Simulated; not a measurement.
K2CuF4: input and output of an SCF run

System: K2CuF4, a measured crystal structure (space group I4/mmm); the cell holds 7 atoms. Source: COD entry 1527502, which need not be the ambient phase.

These are results of DFT, PBE+U, PAW, plane waves, scalar-relativistic in a development build ahead of 0.2.0, not measurements.

The input:

```yaml
crystal:
  lattice:
    - [-2.0735, 2.0735, 6.365]
    - [2.0735, -2.0735, 6.365]
    - [2.0735, 2.0735, -6.365]
  atoms:
    - { symbol: F, position: [0.0, 0.5, 0.5] }
    - { symbol: F, position: [0.5, 0.0, 0.5] }
    - { symbol: K, position: [0.3569, 0.3569, 0.0] }
    - { symbol: K, position: [0.6431, 0.6431, 0.0] }
    - { symbol: Cu, position: [0.0, 0.0, 0.0] }
    - { symbol: F, position: [0.1523, 0.1523, 0.0] }
    - { symbol: F, position: [0.8477, 0.8477, 0.0] }
hamiltonian:
  xc: pbe
  pseudopotentials: { kind: paw }
  hubbard: { sites: [{ species: Cu, l: d, u_eff: 4.0 }] }
basis:
  ecutwfc: 420
kpoints:
  mp_grid: { grid: [5, 5, 7] }
scf:
  occupations: { method: fermi_dirac, width: 0.05 }
  lower_state_search: "off"
output:
  forces: true
  stress: true
magnetization:
  spin_polarized: true
```

Launched as:
```sh
dft run input.yaml --threads 2 --pin off --max-ram 5120MiB --backend cpu --events-out ev --progress --plain --runs-dir out
```

What the program printed (shortened):

```
Warning: crystal.symmetry: narrowed to the stabiliser of the k-point mesh — unitary ops 16 → 4, anti-unitary 16 → 4; excluded 24 operations that carry a point of the 5×5×7 mesh (shift [0, 0, 0]) off the mesh (the run samples exactly the mesh kpoints.mp_grid names, as under crystal.symmetry.detect: false, and its converged state has the mesh's symmetry, not the crystal's; [...]
basis.fft_grid_basis auto: the FFT boxes are laid along the combinations [[1, 0, 1], [0, 1, 1], [0, 0, 1]] of the cell's own vectors, 4.147, 4.147 and 7.008 Å long. The dense box has 30×30×48 points. Along the cell's own vectors, as sized, it would have 48×48×48, 2.56 times as many. [...]
F: projections on atomic orbitals take those of the free atom [He] 2s2 2p5, of charge +0.00 (hamiltonian.pseudopotentials.projection_atoms); the dataset's partial waves leave at most 1.6e-8 of an orbital's norm unspanned inside its sphere
K: projections on atomic orbitals take those of the free atom [Ne] 3s2 3p6 4s1, of charge +0.00 (hamiltonian.pseudopotentials.projection_atoms); the dataset's partial waves leave at most 2.3e-7 of an orbital's norm unspanned inside its sphere
Cu: projections on atomic orbitals take those of the free atom [Ne] 3s2 3p6 3d10 4s1, of charge +0.00 (hamiltonian.pseudopotentials.projection_atoms); the dataset's partial waves leave at most 2.0e-6 of an orbital's norm unspanned inside its sphere
Pseudopotentials: kind: paw
Pseudopotential: F, paw, valence charge 7, recommended cutoff 420 eV (normal), F.paw
Pseudopotential: K, paw, valence charge 9, recommended cutoff 420 eV (normal), K.paw
Pseudopotential: Cu, paw, valence charge 19, recommended cutoff 420 eV (normal), Cu.paw
Functional definition: PBE
Crystal: 7 atoms, lattice volume = 109.463 Å³
Basis set: ecut = 420 eV, 2153 PW (Γ), FFT grids on a1+a3, a2+a3, a3, exchange–correlation on 60×60×96 points (8 copies of the dense FFT grid, shifted against one another)
Bands: 40, of which v1, the nominal top of the filled ones, is band 33 counted from 1 (32 counted from 0)
Symmetry: 4 space group operations
k-points: 54 of 175
Non-local potential: F, projectors of the file, l = 0: 2, l = 1: 2, l = 2: 1
Non-local potential: K, projectors of the file, l = 0: 3, l = 1: 2, l = 2: 2
Non-local potential: Cu, projectors of the file, l = 0: 3, l = 1: 2, l = 2: 3, l = 3: 1
Initial density: superposition of atomic densities (chi_scale 0.1, normalization cell, long waves kept (reshape's long-wave potential 0.11 eV rms))
Initial wavefunctions: pseudopotential atomic-orbital guess
Functional: x = pbe(κ = 0.804, μ = 0.2195149727645171), c = pbe(β = 0.06672455060314922)
SCF iter   1: F=—  HF=-12948.517310 eV  |F-HF|=—  |Δ(HF+E_count)|=         —  Δρ=1.09e-1 (↑1.09e-1 ↓1.09e-1)  dr2=4.15e1  dr2_m=0.00e0  M=0.000 μB ∫|m|=0.000 μB  β_m=0.30  ethr=3.10e-3  ⟨swp⟩=8.4  Hψ=9719  notcnv=0  defer=1
preconditioner: auto → Kerker (q_TF=auto, 2.501 Å⁻¹)  [metal: Δε(μ)=0.012 eV  Ē_g=14.358 eV  σ=0.050 eV  W_gap=0.06  n_scr=32 (ndim 8)  ℏωp=25.8 eV  f_vac=0.081  D(μ)=5.30/eV (n_scr^D=48)]
spin=Collinear: Kerker preconditioning applied to the charge; magnetization (m = ρ↑ − ρ↓) channel mixes plain (no charge-response kernel on spin).
SCF iter   2: F=—  HF=-12939.590974 eV  |F-HF|=—  |Δ(HF+E_count)|=    8.93e0  Δρ=3.31e-2 (↑3.31e-2 ↓3.31e-2)  dr2=5.94e0  dr2_m=0.00e0  M=0.000 μB ∫|m|=0.000 μB  β_m=0.35  ethr=3.10e-3  ⟨swp⟩=3.2  Hψ=5180  notcnv=0  defer=131
SCF iter   3: F=—  HF=-12938.177181 eV  |F-HF|=—  |Δ(HF+E_count)|=    1.41e0  Δρ=1.58e-2 (↑1.58e-2 ↓1.58e-2)  dr2=1.80e0  dr2_m=0.00e0  M=0.000 μB ∫|m|=0.000 μB  β_m=0.49  ethr=3.10e-3  ⟨swp⟩=2.8  Hψ=3994  notcnv=0  defer=129
SCF iter   4: F=—  HF=-12937.623904 eV  |F-HF|=—  |Δ(HF+E_count)|=   5.53e-1  Δρ=4.12e-2 (↑3.07e-2 ↓4.12e-2)  dr2=6.55e-1  dr2_m=1.22e0  M=1.000 μB ∫|m|=1.002 μB  ethr=2.78e-3  ⟨swp⟩=2.9  Hψ=4110  notcnv=0  defer=126
Mixer restart at iter 4: flushing history
SCF iter   5: F=—  HF=-12937.881454 eV  |F-HF|=—  |Δ(HF+E_count)|=         —  Δρ=1.45e-2 (↑9.62e-3 ↓1.45e-2)  dr2=7.62e-1  dr2_m=1.35e-2  M=0.996 μB ∫|m|=1.034 μB  β_m=0.49  ethr=1.01e-3  ⟨swp⟩=4.7  Hψ=7730  notcnv=0  defer=162
SCF iter   6: F=—  HF=-12938.177779 eV  |F-HF|=—  |Δ(HF+E_count)|=   2.96e-1  Δρ=1.16e-2 (↑5.65e-3 ↓1.16e-2)  dr2=4.42e-1  dr2_m=2.31e-2  M=1.000 μB ∫|m|=1.047 μB  β_m=0.72  ethr=1.01e-3  ⟨swp⟩=2.1  Hψ=6479  notcnv=0  defer=248
SCF iter   7: F=—  HF=-12938.476985 eV  |F-HF|=—  |Δ(HF+E_count)|=   2.99e-1  Δρ=1.74e-2 (↑5.99e-3 ↓1.74e-2)  dr2=4.97e-1  dr2_m=4.31e-2  M=1.000 μB ∫|m|=1.056 μB  β_m=0.79  ethr=6.81e-4  ⟨swp⟩=3.3  Hψ=8510  notcnv=0  defer=248
[... 4 iterations left out ...]
SCF iter  12: F=—  HF=-12938.366320 eV  |F-HF|=—  |Δ(HF+E_count)|=   3.11e-4  Δρ=3.00e-4 (↑1.73e-4 ↓3.00e-4)  dr2=6.65e-4  dr2_m=1.62e-5  M=1.000 μB ∫|m|=1.037 μB  β_m=0.92  ethr=2.74e-6  ⟨swp⟩=2.0  Hψ=6407  notcnv=0  defer=240
SCF iter  13: F=—  HF=-12938.366273 eV  |F-HF|=—  |Δ(HF+E_count)|=   4.73e-5  Δρ=1.75e-4 (↑1.54e-4 ↓1.75e-4)  dr2=1.51e-4  dr2_m=3.81e-6  M=1.000 μB ∫|m|=1.037 μB  β_m=0.89  ethr=1.02e-6  ⟨swp⟩=2.0  Hψ=6777  notcnv=0  defer=240
SCF iter  14: F=—  HF=-12938.366260 eV  |F-HF|=—  |Δ(HF+E_count)|=   1.29e-5  Δρ=1.32e-4 (↑8.09e-5 ↓1.32e-4)  dr2=6.77e-5  dr2_m=2.09e-6  M=1.000 μB ∫|m|=1.037 μB  β_m=0.94  ethr=2.32e-7  ⟨swp⟩=2.0  Hψ=6582  notcnv=0  defer=240
SCF iter  15: F=—  HF=-12938.366278 eV  |F-HF|=—  |Δ(HF+E_count)|=   1.86e-5  Δρ=1.07e-4 (↑7.67e-5 ↓1.07e-4)  dr2=3.87e-5  dr2_m=8.42e-7  M=1.000 μB ∫|m|=1.037 μB  β_m=0.90  ethr=1.04e-7  ⟨swp⟩=2.0  Hψ=6481  notcnv=0  defer=240
SCF iter  16: F=—  HF=-12938.366272 eV  |F-HF|=—  |Δ(HF+E_count)|=   6.95e-6  Δρ=2.28e-5 (↑2.28e-5 ↓1.94e-5)  dr2=2.28e-6  dr2_m=4.13e-8  M=1.000 μB ∫|m|=1.037 μB  β_m=0.95  ethr=5.95e-8  ⟨swp⟩=2.0  Hψ=7618  notcnv=0  defer=240
SCF iter  17: F=—  HF=-12938.366272 eV  |F-HF|=—  |Δ(HF+E_count)|=   6.59e-8  Δρ=1.94e-5 (↑1.06e-5 ↓1.94e-5)  dr2=8.95e-7  dr2_m=2.61e-8  M=1.000 μB ∫|m|=1.037 μB  β_m=0.92  ethr=3.51e-9  ⟨swp⟩=2.0  Hψ=7688  notcnv=0  defer=240
SCF iter  18: F=—  HF=-12938.366272 eV  |F-HF|=—  |Δ(HF+E_count)|=   3.21e-9  Δρ=1.61e-5 (↑5.73e-6 ↓1.61e-5)  dr2=2.67e-7  dr2_m=3.37e-8  M=1.000 μB ∫|m|=1.037 μB  β_m=0.88  ethr=1.38e-9  ⟨swp⟩=2.0  Hψ=7608  notcnv=0  defer=240
iter 19 met the thresholds in force, and the SCF goes on: an eigenvalue changes by 1.03 meV, over its tolerance of 0.50 meV (output.eigenvalues, Limitations)
SCF iter  19: F=-12938.366272 eV  HF=-12938.366272 eV  |F-HF|=3.67e-8  |Δ(HF+E_count)|=   5.99e-9  Δρ=5.31e-6 (↑3.63e-6 ↓5.31e-6)  dr2=5.00e-8  dr2_m=1.78e-9  M=1.000 μB ∫|m|=1.037 μB  β_m=0.80  ethr=1.54e-10  ⟨swp⟩=4.0  Hψ=12287  notcnv=0
SCF iter  20: F=-12938.366272 eV  HF=-12938.366272 eV  |F-HF|=2.37e-9  |Δ(HF+E_count)|=   1.73e-9  Δρ=7.29e-7 (↑6.70e-7 ↓7.29e-7)  dr2=3.95e-9  dr2_m=2.65e-11  M=1.000 μB ∫|m|=1.037 μB  ethr=7.70e-11  ⟨swp⟩=2.0  Hψ=14353  notcnv=0
SCF 1 converged in 20 iterations: F = -12938.366272 eV  dr2 = 3.95e-9
  greatest PAW one-centre occupation: 1.000 electrons in one spin orbital (limit 2), on the Cu atom at site 4 (counted from 0), in its partial waves of l = 0
SCF converged after 20 iterations
an eigenvalue changed by more than its tolerance at an iteration that met the thresholds in force, so the SCF went on 1 time: the last check found none over its tolerance
Magnetization: 1.0000 μB (33.0000 up, 32.0000 down)
Absolute magnetization: 1.0312 μB (∫|ρ↑−ρ↓|, with the PAW one-centre terms)
Spin contamination: 0.0005 ħ² per cell (⟨S²⟩ above its minimum at these occupations)
Per-site moments (μB) at R_I (Å): [(0.0372, 0.8553), (0.0372, 0.8553), (0.0007, 1.0743), (0.0007, 1.0743), (0.7682, 0.7997), (0.0637, 0.7997), (0.0637, 0.7997)]
Free energy (F): -12938.366272 eV
Harris-Foulkes:  -12938.366272 eV  (|F-HF|=2.37e-9)
Internal energy: -12938.366249 eV  (E = F + TS)
E sigma→0 (E₀):  -12938.366260 eV
Entropy (-TS):   -0.000022 eV (-0.003 meV/atom)
Fermi energy:    4.863648 eV
--- Per-component energies (eV) ---
  E_band       = -886.799410
  E_kinetic    = 1630.871677
  E_local      = -10413.130582  (includes V_loc(G=0)·N_el)
  E_nonlocal   = 709.523345
  E_hartree    = 4413.041187
  E_xc         = -679.366469
  E_vxc        = -854.669353  (∫ρ·V_xc dr)
  E_hubbard    = 0.448700  (on-site DFT+U / exact-exchange correction)
  E_vhub       = -17.520340  (the Hubbard potential's part of the band-sum identity)
  E_paw        = -4026.000277  (= ΣΔE_a)
  E_vpaw       = -767.963427  (= ΣTr[D̂ρ^β])
  E_aug_tail   = 0.008695  (compensation charges beyond the density's cutoff)
  E_ewald      = -4573.762526
  E_smearing   = -0.000022  (= −TS)
  E_closure    = 0.000000  (closes the sum)
  Σ components = -12938.366272   (vs F -12938.366272, Δ=0.00e0)
--- Forces (eV/Å), atoms counted from 1 ---
  atom   1  F      0.00000000    -0.00000000     0.00000000
  atom   2  F     -0.00000000    -0.00000000     0.00000000
  atom   3  K     -0.00000230    -0.00000230     0.09351275
  atom   4  K      0.00000230     0.00000230    -0.09351275
  atom   5  Cu     0.00000000     0.00000000    -0.00000000
  atom   6  F     -0.00001294    -0.00001294     0.03267709
  atom   7  F      0.00001294     0.00001294    -0.03267709
  max |Σ_I F_I| component: 1.39e-17 eV/Å
--- Stress (GPa, compression-positive) ---
        2.369469      -0.000021       0.000115
       -0.000021       2.369469       0.000115
        0.000115       0.000115       1.312438
  P = ⅓ Tr σ = 2.0171 GPa (20.171 kbar)
```

Among 12 converged runs of this cell from various starts and settings, this end is the lowest found.

A static U favours moments and orbital order; the result depends on U and need not be the measured state. With one magnetic atom in the cell its copies can only be parallel; orders in a larger cell may lie lower. The mesh has less symmetry than the lattice, which lowers the symmetry of the run. No moments are typed, so the program seeds parallel moments of its own.

The run took 31 s on 2 threads of Arm Neoverse V1, with other jobs on the host, peak memory 0.74 GiB.
